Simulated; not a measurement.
**PbAu₂**

Computed with an electronic-structure code (plane waves, PAW, 420 eV cutoff): PBE, scalar-relativistic, no spin polarisation, Γ-centred 6×6×6 mesh, 0.05 eV Gaussian smearing. The datasets are the program's generated set soft_2.

```xyz
6
Lattice="0.0000 4.0554 4.0554 4.0554 0.0000 4.0554 4.0554 4.0554 0.0000" Properties=species:S:1:pos:R:3 pbc="T T T"
Pb    4.0554    4.0554    4.0554
Pb    6.0831    6.0831    6.0831
Au    1.0138    1.0138    1.0138
Au    1.0138    3.0415    3.0415
Au    3.0415    3.0415    1.0138
Au    3.0415    1.0138    3.0415
```

The chain of runs began from a cell as deposited in COD, expanded in volume.

The cell has space group Fd-3m (read at 0.01 Å). In it the stress is 0.06, 0.06, 0.06, 0.00, 0.00, 0.00 GPa and the largest force component 0.000 eV/Å. Each change below starts from this cell, without further relaxation. Stress is in GPa, positive in compression, in the order xx, yy, zz, yz, xz, xy; energies are counted from the cell above and are free energies with the smearing's entropy, which match forces and stress in a metal.

Task: What happens when atom 2 (Pb) is moved by 0.05 Å along x?

Result: The energy changes by 2.7 meV per cell, and the force on it along the shift is -0.107 eV/Å (−F/u = 2.14 eV/Å²). Stress: 0.10, 0.08, 0.08, -0.11, 0.00, 0.00.
```tsv
atom	Fx (eV/Å)	Fy	Fz
Pb1	0.043	0.000	0.000
Pb2	-0.107	0.000	0.000
Au3	0.018	-0.016	-0.016
Au4	0.018	0.016	0.016
Au5	0.014	-0.015	0.015
Au6	0.014	0.015	-0.015
```
In a harmonic crystal the energy would rise by −½F·u = ½ × 2.14 × 0.05² eV = 2.7 meV, which matches.

Task: What happens when atom 5 (Au) is moved by 0.02 Å along y?

Result: The energy changes by 0.9 meV per cell, and the force on it along the shift is -0.090 eV/Å (−F/u = 4.51 eV/Å²). Stress: 0.07, 0.07, 0.07, 0.00, 0.00, 0.00.
```
atom  Fx (eV/Å)      Fy      Fz
 Pb1     -0.006   0.006   0.006
 Pb2     -0.006   0.007   0.006
 Au3      0.052   0.045   0.005
 Au4      0.005  -0.013  -0.005
 Au5     -0.040  -0.090   0.040
 Au6     -0.005   0.045  -0.052
```

Task: What stress follows from an engineering strain of -2 % in xy, atoms carried along?

Result: 0.14, 0.14, 0.06, 0.00, 0.00, 0.53 GPa; the energy changes by 4.5 meV per cell.
| atom | Fx (eV/Å) | Fy | Fz |
| --- | --- | --- | --- |
| Pb1 | 0.000 | 0.000 | -0.037 |
| Pb2 | 0.000 | 0.000 | 0.037 |
| Au3 | 0.000 | 0.000 | 0.000 |
| Au4 | 0.000 | 0.000 | 0.000 |
| Au5 | 0.000 | 0.000 | 0.000 |
| Au6 | 0.000 | 0.000 | 0.000 |
The change of the stress over the strain gives a clamped-atom stiffness of about 26 GPa for this component.
In a harmonic crystal the energy would rise by V(½Cε² − σ₀ε), with σ₀ the stress of the unstrained cell, = 4.4 meV, which matches.

Task: What stress follows from an engineering strain of 1 % in xy, atoms carried along?

Result: 0.08, 0.08, 0.06, 0.00, 0.00, -0.27 GPa; the energy changes by 1.2 meV per cell.
| atom | Fx (eV/Å) | Fy | Fz |
| --- | --- | --- | --- |
| Pb1 | 0.000 | 0.000 | 0.018 |
| Pb2 | 0.000 | 0.000 | -0.018 |
| Au3 | 0.000 | 0.000 | 0.000 |
| Au4 | 0.000 | 0.000 | 0.000 |
| Au5 | 0.000 | 0.000 | 0.000 |
| Au6 | 0.000 | 0.000 | 0.000 |
The change of the stress over the strain gives a clamped-atom stiffness of about 27 GPa for this component.
In a harmonic crystal the energy would rise by V(½Cε² − σ₀ε), with σ₀ the stress of the unstrained cell, = 1.1 meV, close to the run's value; the rest is anharmonic or numerical.

Task: All atoms and the cell are disturbed at random:
```xyz
6
Lattice="-0.0815 4.0880 3.9821 4.0791 -0.0740 3.9746 4.0493 4.0506 -0.0442" Properties=species:S:1:pos:R:3 pbc="T T T"
Pb    4.0266    4.0793    3.9942
Pb    6.0244    6.0307    5.9145
Au    1.0064    0.9423    1.0260
Au    0.9736    3.0282    2.9740
Au    3.0537    3.0785    0.9099
Au    3.0207    0.9864    2.9847
```
Give the energy change, the stress and the forces.

Result: 68.1 meV per cell; stress -0.61, -0.68, 0.00, 0.28, 0.55, 0.79 GPa.
| atom | Fx (eV/Å) | Fy | Fz |
| --- | --- | --- | --- |
| Pb1 | -0.087 | -0.171 | -0.100 |
| Pb2 | 0.038 | 0.062 | 0.182 |
| Au3 | 0.174 | 0.325 | -0.120 |
| Au4 | 0.077 | 0.080 | -0.181 |
| Au5 | -0.415 | -0.455 | 0.299 |
| Au6 | 0.215 | 0.159 | -0.081 |

Task: All atoms and the cell are disturbed at random:
```xyz
6
Lattice="-0.0221 4.0403 4.0319 4.0796 -0.0415 4.0513 4.0708 4.0509 -0.0328" Properties=species:S:1:pos:R:3 pbc="T T T"
Pb    4.0263    4.0307    4.0638
Pb    6.0401    6.0577    6.0614
Au    1.0836    0.9551    1.0242
Au    1.0514    3.0170    2.9460
Au    3.0438    3.0452    0.9713
Au    3.0433    1.0059    3.0465
```
Give the energy change, the stress and the forces.

Result: 43.2 meV per cell; stress -0.71, -0.58, -0.48, 0.36, 0.01, 0.14 GPa.
```tsv
atom	Fx (eV/Å)	Fy	Fz
Pb1	0.017	-0.005	-0.073
Pb2	0.096	-0.026	0.009
Au3	-0.302	-0.160	-0.280
Au4	-0.422	0.248	0.326
Au5	0.275	0.084	-0.229
Au6	0.335	-0.140	0.247
```

Scalar-relativistic only: spin–orbit splittings of the heavy atoms' levels are missing.

Timing: 7 timed runs behind this (PBE single point; inputs of 6 atoms) took 4.5 to 19 s of wall time each (median 10 s), on 4 threads of Arm Neoverse V2. Launch command: `dft run input.yaml --threads 4 --pin off --max-ram 7168MiB --backend cpu --events-out ev --progress --plain --runs-dir out`. The hosts were shared with other jobs. The program was a development build.
